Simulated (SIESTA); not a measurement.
The system is CuO (Tenorite).

```
Cu O
1.0
     2.34185   -1.71130    0.00000
     2.34185    1.71130    0.00000
    -0.85003    0.00000    5.05787
Cu O
2 2
Direct
  0.50000 0.00000 0.50000
  0.00000 0.50000 0.00000
  0.41840 0.58160 0.75000
  0.58160 0.41840 0.25000
```

Base run:

| Property | Result |
| --- | --- |
| Program | SIESTA 5.4.2 |
| Functional | BLYP |
| Potentials or basis | PseudoDojo 0.4 standard (PBE files) |
| Basis | DZP (energy shift 0.003 Ry; two zetas on semicore shells) |
| Grid cutoff | 800 Ry |
| Energy shift | 0.003 Ry |
| k mesh | 10 × 10 × 5 |
| Occupations | fermi-dirac, width 0.05 eV |
| Spin | no spin polarisation |

Its results: band gap on the k mesh none (metal or under the smearing width); pressure 13.6 GPa; largest force 0.076 eV/Å.

Q: The run is repeated on the same cell with these changes: functional from BLYP to PBE. What comes out?

A: Band gap on the k mesh none (metal or under the smearing width); pressure 7.0 GPa; largest force 0.096 eV/Å.

PBE binds more tightly than BLYP, so the same cell stands under less pressure.

Caveats: short orbitals over semicore shells can move pressures by several GPa; the basis of atomic orbitals isn't converged, which shifts pressures, moduli and gaps; the run has no spin polarisation; semilocal functionals often make such compounds metallic where correlation or magnetic order opens a gap, which also shifts bond lengths; the potentials were made for another functional, which shifts forces and pressure (some runs).

Wall-clock times with 4 atoms in the input: BLYP band structure, 2.5 min; PBE band structure, 2.7 min. They ran on one thread of Intel Xeon at 2.5 GHz (Skylake/Cascade Lake). Launch command of the longer: `siesta CuO.fdf > CuO.out 2>&1`. Each time covers all that its run computed. The hosts were shared with other jobs, which can slow a run.
